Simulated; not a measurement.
input.yaml

```yaml
crystal:
  lattice:
    - [3.69, 0.0, 0.0]
    - [0.0, 3.69, 0.0]
    - [0.0, 0.0, 8.24]
  atoms:
    - { symbol: Zr, position: [0.0, 0.5, 0.268] }
    - { symbol: Zr, position: [0.5, 0.0, 0.732] }
    - { symbol: Ge, position: [0.0, 0.0, 0.0] }
    - { symbol: Ge, position: [0.5, 0.5, 0.0] }
    - { symbol: Se, position: [0.0, 0.5, 0.618] }
    - { symbol: Se, position: [0.5, 0.0, 0.382] }
basis:
  ecutwfc: 420
kpoints:
  mp_grid: { grid: [10, 10, 6] }
hamiltonian:
  xc: pbe
scf:
  occupations: { method: gaussian, width: 0.1 }
output:
  forces: true
  stress: true
  eigenvalues: true
  populations: true
```

Launched with
```bash
dft run input.yaml --threads 1 --pin off --max-ram 2560MiB --backend cpu --events-out ev --progress --plain --runs-dir out
```

These are results of DFT PBE, scalar-relativistic, plane waves, PAW, not measurements.

Part of what the program printed, abridged:

```
Pseudopotentials: kind: paw
Pseudopotential: Zr, paw, valence charge 12, recommended cutoff 420 eV (normal)
Pseudopotential: Ge, paw, valence charge 14, recommended cutoff 420 eV (normal)
Pseudopotential: Se, paw, valence charge 16, recommended cutoff 420 eV (normal)
Functional definition: PBE
Crystal: 6 atoms, lattice volume = 112.197 Å³
Basis set: ecut = 420 eV, 2211 PW (Γ), exchange–correlation on 50×50×120 points (8 copies of the dense FFT grid, shifted against one another)
Bands: 51, of which v1, the nominal top of the filled ones, is band 42 counted from 1 (41 counted from 0)
Symmetry: 16 space group operations
Space group: P4/nmm (ITA 129), of the structure as read, at distance tolerance 4.8e-5 Å
k-points: 84 of 600
Initial density: superposition of atomic densities (neutral atoms: chi_scale 0, normalization atom), corrected by the library's trained network
Initial wavefunctions: pseudopotential atomic-orbital guess
Functional: x = pbe(κ = 0.804, μ = 0.21951497), c = pbe(β = 0.06672455)
SCF iter   1: F=—  HF=-27902.011580 eV  |F-HF|=—  |Δ(HF+E_count)|=         —  Δρ=4.22e-3  dr2=3.89e-2  ethr=1.77e-3  ⟨swp⟩=6.2  Hψ=16245  notcnv=0
SCF iter   2: F=—  HF=-27902.011291 eV  |F-HF|=—  |Δ(HF+E_count)|=   2.89e-4  Δρ=2.21e-3  dr2=1.19e-2  ethr=4.63e-5  ⟨swp⟩=1.0  Hψ=4959  notcnv=0
SCF iter   3: F=—  HF=-27902.012395 eV  |F-HF|=—  |Δ(HF+E_count)|=   1.10e-3  Δρ=5.72e-4  dr2=1.82e-3  ethr=1.41e-5  ⟨swp⟩=2.0  Hψ=4563  notcnv=0
SCF iter   4: F=—  HF=-27902.012303 eV  |F-HF|=—  |Δ(HF+E_count)|=   9.17e-5  Δρ=2.61e-4  dr2=2.92e-4  ethr=2.17e-6  ⟨swp⟩=2.0  Hψ=6130  notcnv=0
SCF iter   5: F=—  HF=-27902.012202 eV  |F-HF|=—  |Δ(HF+E_count)|=   1.01e-4  Δρ=1.70e-4  dr2=7.69e-5  ethr=3.47e-7  ⟨swp⟩=2.1  Hψ=6357  notcnv=0
SCF iter   6: F=—  HF=-27902.012213 eV  |F-HF|=—  |Δ(HF+E_count)|=   1.11e-5  Δρ=4.18e-5  dr2=2.04e-6  ethr=9.16e-8  ⟨swp⟩=2.0  Hψ=4948  notcnv=0
SCF iter   7: F=—  HF=-27902.012214 eV  |F-HF|=—  |Δ(HF+E_count)|=   8.44e-7  Δρ=1.14e-5  dr2=1.71e-7  ethr=2.42e-9  ⟨swp⟩=2.0  Hψ=7476  notcnv=0
SCF iter   8: F=-27902.012214 eV  HF=-27902.012214 eV  |F-HF|=1.29e-8  |Δ(HF+E_count)|=   1.50e-7  Δρ=6.86e-6  dr2=5.95e-8  ethr=1.19e-10  ⟨swp⟩=8.5  Hψ=17561  notcnv=0
SCF 1 converged in 8 iterations: F = -27902.012214 eV  dr2 = 5.95e-8
SCF converged after 8 iterations
Free energy (F): -27902.012214 eV
Harris-Foulkes:  -27902.012214 eV  (|F-HF|=1.29e-8)
Internal energy: -27902.004172 eV  (E = F + TS)
E sigma→0 (E₀):  -27902.008193 eV
Entropy (-TS):   -0.008042 eV (-1.340 meV/atom)
Fermi energy:    14.466827 eV
--- Per-component energies (eV) ---
  E_band       = -943.575959
  E_kinetic    = 1134.986246
  E_local      = -9555.077574  (includes V_loc(G=0)·N_el)
  E_nonlocal   = -196.294465
  E_hartree    = 4368.169430
  E_xc         = -689.325869
  E_vxc        = -716.400773  (∫ρ·V_xc dr)
  E_paw        = -13769.587591  (= ΣΔE_a)
  E_vpaw       = -347.124428  (= ΣTr[D̂ρ^β])
  E_aug_tail   = -0.000573  (compensation charges beyond the density's cutoff)
  E_ewald      = -9194.873775
  E_smearing   = -0.008042  (= −TS)
--- Forces (eV/Å), atoms counted from 1 ---
  atom   1  Zr     0.00000000     0.00000000    -0.48541482
  atom   2  Zr     0.00000000     0.00000000     0.48541482
  atom   3  Ge     0.00000000     0.00000000     0.00000000
  atom   4  Ge     0.00000000     0.00000000     0.00000000
  atom   5  Se     0.00000000     0.00000000     0.07313966
  atom   6  Se     0.00000000     0.00000000    -0.07313966
--- Stress (GPa, compression-positive) ---
        4.562255       0.000000       0.000000
        0.000000       4.562255       0.000000
        0.000000       0.000000       3.835852
  P = ⅓ Tr σ = 4.3201 GPa (43.201 kbar)
--- Band table (eV; the first three rows and the last of 84) ---
  k-point 0: bands = ["-35.2800", "-35.2799", "-34.0237", "-34.0211", "-34.0156", "-34.0142", "-34.0020", "-34.0020", "-33.9991", "-33.9991", "-33.9963", "-33.9957", "-13.3685", "-13.3247", "-13.2946", "-13.2946", "-13.2928", "-13.2928", "-10.4114", "-10.2968", "-10.1761", "-10.1497", "-10.1497", "-10.0793", "-10.0538", "-10.0538", "-10.0078", "-9.9749", "-0.7964", "0.7819", "2.2296", "8.7696", "9.2606", "10.4329", "10.5114", "10.5114", "11.7754", "11.7754", "12.1775", "12.6529", "12.6529", "13.5045", "13.9881", "14.6803", "15.4404", "15.5972", "15.6257", "15.6257", "17.2658", "18.1245", "18.1245"]
  k-point 1: bands = ["-35.2801", "-35.2799", "-34.0237", "-34.0211", "-34.0156", "-34.0142", "-34.0020", "-34.0020", "-33.9991", "-33.9991", "-33.9963", "-33.9957", "-13.3666", "-13.3267", "-13.2954", "-13.2954", "-13.2920", "-13.2920", "-10.4114", "-10.2969", "-10.1760", "-10.1497", "-10.1497", "-10.0793", "-10.0538", "-10.0538", "-10.0078", "-9.9749", "-0.7813", "0.7450", "2.2515", "8.4976", "9.6997", "10.4458", "10.5205", "10.5205", "11.7448", "11.7448", "12.1107", "12.6675", "12.6675", "13.1435", "14.0982", "14.7842", "15.4462", "15.5908", "15.6929", "15.6929", "17.2050", "18.0057", "18.0057"]
  k-point 2: bands = ["-35.2801", "-35.2798", "-34.0237", "-34.0211", "-34.0156", "-34.0142", "-34.0020", "-34.0020", "-33.9991", "-33.9991", "-33.9963", "-33.9957", "-13.3619", "-13.3314", "-13.2964", "-13.2964", "-13.2910", "-13.2910", "-10.4114", "-10.2969", "-10.1760", "-10.1497", "-10.1497", "-10.0793", "-10.0538", "-10.0538", "-10.0078", "-9.9749", "-0.7494", "0.6721", "2.2929", "8.2356", "10.4552", "10.4732", "10.5397", "10.5397", "11.6855", "11.6855", "11.9892", "12.3208", "12.6941", "12.6941", "14.3153", "15.0406", "15.4598", "15.5761", "15.8453", "15.8453", "16.9595", "17.7584", "17.7584"]
  k-point 83: bands = ["-35.2650", "-35.2650", "-34.0195", "-34.0195", "-34.0134", "-34.0134", "-34.0025", "-34.0025", "-33.9990", "-33.9990", "-33.9961", "-33.9961", "-13.4279", "-13.4279", "-13.4264", "-13.4264", "-13.3085", "-13.3085", "-10.2825", "-10.2825", "-10.1686", "-10.1686", "-10.1596", "-10.1596", "-10.0453", "-10.0453", "-10.0061", "-10.0061", "0.6991", "0.6991", "6.2701", "6.2701", "8.1195", "8.1195", "8.3238", "8.3238", "10.7959", "10.7959", "10.8703", "10.8703", "12.1357", "12.1357", "15.7679", "15.7679", "17.0689", "17.0689", "17.0781", "17.0781", "17.6924", "17.6924", "18.9436"]
--- Löwdin populations: 6 sites ---
  site symbol q [e]
     0     Zr     11.5273
     1     Zr     11.5273
     2     Ge     14.1611
     3     Ge     14.1611
     4     Se     16.2052
     5     Se     16.2052
  spilling = 0.002535 (of n_electrons = 84.000000)
```

The run converged.

Time: 35 s on 1 thread of AMD EPYC 7R43 64-Core Processor (Zen 3) (shared host), peak memory 0.67 GiB.